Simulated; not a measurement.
# Sb (I4/mcm): a series of runs, part 3 of 3

**5. Relaxation of cell and atoms, PBEsol, target pressure 10 GPa, at which the enthalpy is minimised**

input.yaml reads:

```yaml
crystal:
  lattice:
    - [-4.0300106443, 4.0300106443, 2.0254867038]
    - [4.0300106443, -4.0300106443, 2.0254867038]
    - [4.0300106443, 4.0300106443, -2.0254867038]
  atoms:
    - { symbol: Sb, position: [0.65126306, 0.15126306, 0.80252612] }
    - { symbol: Sb, position: [0.15126306, 0.34873694, 0.5] }
    - { symbol: Sb, position: [0.34873694, 0.84873694, 0.19747388] }
    - { symbol: Sb, position: [0.84873694, 0.65126306, 0.5] }
hamiltonian:
  xc: pbesol
  pseudopotentials: { kind: paw }
kpoints:
  mp_grid: { grid: [7, 7, 7] }
scf:
  occupations: { method: fermi_dirac, width: 0.05 }
output:
  forces: true
  stress: true
  eigenvalues: true
  write_density: true
  write_potential: true
  elf: true
  volumetric_format: npy
relax:
  f_tol: 0.01
  max_steps: 40
  cell: { stress_tol: 0.05, p_target: 10.0 }
```

On the command line:

```
> dft run input.yaml --threads 2 --pin off --max-ram 5632MiB --backend cpu --events-out ev --progress --plain --runs-dir out
```

It took 2.1 min on 2 threads of Arm Neoverse V2, shared host; peak memory 0.52 GiB.

The run converged. Its results:

```
Free energy                                            : -25631.8697 eV
Relaxed volume                                         : 25.34 Å³/atom
Relaxed cell                                           : a = 5.088 Å, b = 5.088 Å, c = 5.088 Å, α = 109.47°, β = 109.47°, γ = 109.47°
Space group after relaxing (to 0.05 Å)                 : Pm-3m (No. 221)
Energy change on relaxing (the enthalpy is what falls) : -150.5 meV/atom
Ionic steps                                            : 26
Pressure after relaxing                                : 10.0 GPa
Band gap on the k mesh                                 : none (metal or under the smearing width)
```

Step by step:
```tsv
step	energy change (eV)	largest force (eV/Å)	volume (Å³)
1	0.0000	0.0440	131.58
2	0.3834	0.1369	113.83
3	0.5282	0.0098	110.19
4	0.5048	0.0179	110.28
5	0.6092	0.1005	108.14
6	0.7650	0.0307	105.20
7	0.7499	0.3340	102.18
8	0.7231	0.5254	98.84
9	0.4821	0.2804	98.75
10	0.5628	0.1053	95.71
11	0.5268	0.0173	96.19
12	0.5073	0.0093	96.50
13	0.5105	0.0005	96.44
14	0.3110	0.0069	96.44
15	0.2023	0.0436	96.44
16	-0.0050	0.2085	98.71
17	-0.1169	0.3687	97.51
18	-0.4010	0.2135	100.46
19	-0.5880	0.0626	101.42
20	-0.6047	0.0173	101.48
21	-0.5937	0.0040	101.29
22	-0.5959	0.0009	101.32
23	-0.5985	0.0008	101.32
24	-0.6014	0.0002	101.37
25	-0.6020	0.0001	101.38
26	-0.6020	0.0001	101.38
```

Final structure:
```
CELL_PARAMETERS angstrom
-2.93740 2.93740 2.93732
2.93740 -2.93740 2.93732
2.93740 2.93740 -2.93732
ATOMIC_POSITIONS crystal
Sb 0.74998 0.24998 0.99997
Sb 0.24998 0.25002 0.50000
Sb 0.25002 0.75002 0.00003
Sb 0.75002 0.74998 0.50000
```

Levels at points of the mesh, in eV from the Fermi level:
```
           k point  band 28  band 29  band 30  band 31  band 32  band 33
(0.00, 0.00, 0.00)    -4.31    -4.31    -4.31     1.50     1.50     1.50
```

Caveat: the volume moved by over 15 %; the plane-wave basis is chosen anew once the cell has moved, so the energies of steps on either side of that aren't comparable; the PAW data sets come from PBE, with cores solved anew for the run's functional, which leaves a small shift of forces and pressure. The run has no spin-orbit coupling, so splittings on Sb are missing.

**6. Relaxation of cell and atoms, PBEsol, target pressure 20 GPa, at which the enthalpy is minimised**

Changes to input.yaml since step 5:

```diff
@@ -21,6 +21,2 @@
   eigenvalues: true
-  write_density: true
-  write_potential: true
-  elf: true
-  volumetric_format: npy
 relax:
@@ -28,2 +24,2 @@
   max_steps: 40
-  cell: { stress_tol: 0.05, p_target: 10.0 }
+  cell: { stress_tol: 0.05, p_target: 20.0 }
```

Potentials or basis: built-in PAW.

On the command line:

```
> dft run input.yaml --threads 2 --pin off --max-ram 5632MiB --backend cpu --events-out ev --progress --plain --runs-dir out
```

It took 1.8 min on 2 threads of Arm Neoverse V2, shared host; peak memory 0.51 GiB.

It converged, with:

```yaml
Free_energy: -25631.1707 eV
Relaxed_volume: 23.43 Å³/atom
Relaxed_cell: a = 4.956 Å, b = 4.956 Å, c = 4.956 Å, α = 109.47°, β = 109.47°, γ = 109.48°
Space_group_after_relaxing_to_0.05_Å: Pm-3m (No. 221)
Energy_change_on_relaxing_the_enthalpy_is_what_falls: +24.2 meV/atom
Ionic_steps: 25
Pressure_after_relaxing: 20.0 GPa
Band_gap_on_the_k_mesh: none (metal or under the smearing width)
```

The path:
```
step  energy change (eV)  largest force (eV/Å)  volume (Å³)
   1              0.0000                0.0440       131.58
   2              0.4200                0.1788       113.30
   3              1.3829                0.0613       101.63
   4              1.4354                0.0256        99.73
   5              1.5318                0.0206        97.46
   6              1.5962                0.2723        95.18
   7              1.4912                0.4737        92.90
   8              1.4021                0.5381        90.79
   9              1.0780                0.0695        90.89
  10              1.4257                0.2517        87.58
  11              1.0872                0.0365        89.94
  12              1.1459                0.0056        89.45
  13              1.1441                0.0015        89.47
  14              0.9833                0.0097        89.47
  15              0.8342                0.0292        90.17
  16              0.7429                0.0830        90.65
  17              0.5927                0.2633        91.18
  18              0.3321                0.2247        93.13
  19             -0.3212                0.0672        97.95
  20              0.0632                0.0347        94.09
  21              0.1138                0.0159        93.63
  22              0.1104                0.0087        93.64
  23              0.0977                0.0011        93.74
  24              0.0985                0.0004        93.73
  25              0.0970                0.0004        93.73
```

Final structure:
```xyz
4
Lattice="-2.8617 2.8617 2.8614 2.8617 -2.8617 2.8614 2.8617 2.8617 -2.8614" Properties=species:S:1:pos:R:3 pbc="T T T"
Sb    1.4295    4.2912    0.0000
Sb    1.4322    1.4295    0.0000
Sb    1.4322   -1.4295    2.8614
Sb    1.4295    1.4322    2.8614
```

Levels at points of the mesh, in eV from the Fermi level:
```csv
k point,band 27,band 28,band 29,band 30,band 31,band 32,band 33,band 34
"(0.00, 0.00, 0.00)",-4.72,-4.72,-4.72,-4.72,1.17,1.17,1.17,3.86
```

Caveat: the volume moved by over 15 %; the plane-wave basis is chosen anew once the cell has moved, so the energies of steps on either side of that aren't comparable; the PAW data sets come from PBE, with cores solved anew for the run's functional, which leaves a small shift of forces and pressure. Spin-orbit coupling is left out, which matters for the levels of Sb.

**7. Relaxation of cell and atoms, PBEsol, target pressure 30 GPa, at which the enthalpy is minimised**

Changes to input.yaml since step 6:

```diff
@@ -24,2 +24,2 @@
   max_steps: 40
-  cell: { stress_tol: 0.05, p_target: 20.0 }
+  cell: { stress_tol: 0.05, p_target: 30.0 }
```

On the command line:

```
> dft run input.yaml --threads 2 --pin off --max-ram 5632MiB --backend cpu --events-out ev --progress --plain --runs-dir out
```

Run time: 1.9 min. Hardware: 2 threads of Arm Neoverse V2, shared host; peak memory 0.51 GiB.

The run converged. Its results:

- Free energy: -25630.2501 eV
- Relaxed volume: 21.95 Å³/atom
- Relaxed cell: a = 4.850 Å, b = 4.850 Å, c = 4.850 Å, α = 109.26°, β = 109.26°, γ = 109.89°
- Space group after relaxing (to 0.05 Å): I4/mcm (No. 140)
- Energy change on relaxing (the enthalpy is what falls): +254.4 meV/atom
- Ionic steps: 26
- Pressure after relaxing: 30.0 GPa
- Band gap on the k mesh: none (metal or under the smearing width)

Step by step:
```csv
step,energy change (eV),largest force (eV/Å),volume (Å³)
1,0.0000,0.0440,131.58
2,0.4338,0.1986,113.11
3,1.7971,0.1946,99.16
4,2.4926,0.0424,93.14
5,2.4697,0.0830,91.58
6,2.5746,0.3704,89.21
7,2.4782,0.6401,87.12
8,2.4186,0.8772,85.27
9,1.8917,0.2942,85.87
10,1.9370,0.2163,84.43
11,1.9302,0.1057,84.42
12,1.9049,0.0193,84.54
13,1.9243,0.0007,84.43
14,1.9207,0.0001,84.45
15,1.7904,0.0079,84.45
16,1.6661,0.0123,84.87
17,1.5732,0.0160,85.32
18,1.5502,0.0303,85.42
19,1.5129,0.1391,85.54
20,1.1763,0.1056,87.23
21,1.1654,0.1128,87.16
22,1.0183,0.0370,87.88
23,1.0369,0.0038,87.72
24,1.0037,0.0021,87.90
25,1.0188,0.0005,87.82
26,1.0176,0.0004,87.82
```

Final structure:
```cif
data_structure
_symmetry_space_group_name_H-M 'P 1'
_symmetry_Int_Tables_number 1
_cell_length_a 4.8500
_cell_length_b 4.8500
_cell_length_c 4.8500
_cell_angle_alpha 109.263
_cell_angle_beta 109.263
_cell_angle_gamma 109.889
_cell_volume 87.82
loop_
_atom_site_label
_atom_site_type_symbol
_atom_site_fract_x
_atom_site_fract_y
_atom_site_fract_z
_atom_site_occupancy
Sb1 Sb 0.72325 0.22325 0.94649 1
Sb2 Sb 0.22325 0.27675 0.50000 1
Sb3 Sb 0.27675 0.77675 0.05351 1
Sb4 Sb 0.77675 0.72325 0.50000 1
```

Levels at points of the mesh, in eV from the Fermi level:
| k point | band 27 | band 28 | band 29 | band 30 | band 31 | band 32 | band 33 | band 34 |
| --- | --- | --- | --- | --- | --- | --- | --- | --- |
| (0.00, 0.00, 0.00) | -5.05 | -5.00 | -5.00 | -4.88 | 0.28 | 0.32 | 0.94 | 4.14 |

Caveat: the volume moved by over 15 %; the plane-wave basis is chosen anew once the cell has moved, so the energies of steps on either side of that aren't comparable; the PAW data sets come from PBE, with cores solved anew for the run's functional, which leaves a small shift of forces and pressure. The run has no spin-orbit coupling, so splittings on Sb are missing.

**8. Overview**

| cell | target pressure (GPa) | gap on the mesh (eV) | pressure (GPa) |
| --- | --- | --- | --- |
| relaxed | 0 | none | 0.0 |
| relaxed to 2 GPa | 2 | none | 2.0 |
| relaxed to 5 GPa | 5 | none | 5.0 |
| relaxed to 10 GPa | 10 | none | 10.0 |
| relaxed to 20 GPa | 20 | none | 20.0 |
| relaxed to 30 GPa | 30 | none | 30.0 |

Alike in all rows: task relaxation of cell and atoms; level PBEsol; potentials or basis built-in PAW; no spin polarisation; k mesh 7 × 7 × 7; cutoff (eV) 420; smearing fermi-dirac 0.05 eV.

Caveats: the plane-wave basis is chosen anew once the cell has moved, so the energies of steps on either side of that aren't comparable; the PAW data sets come from PBE, with cores solved anew for the run's functional, which leaves a small shift of forces and pressure; the volume moved by over 15 % (some runs).

Absolute energies hang on the potentials; compare differences alone.
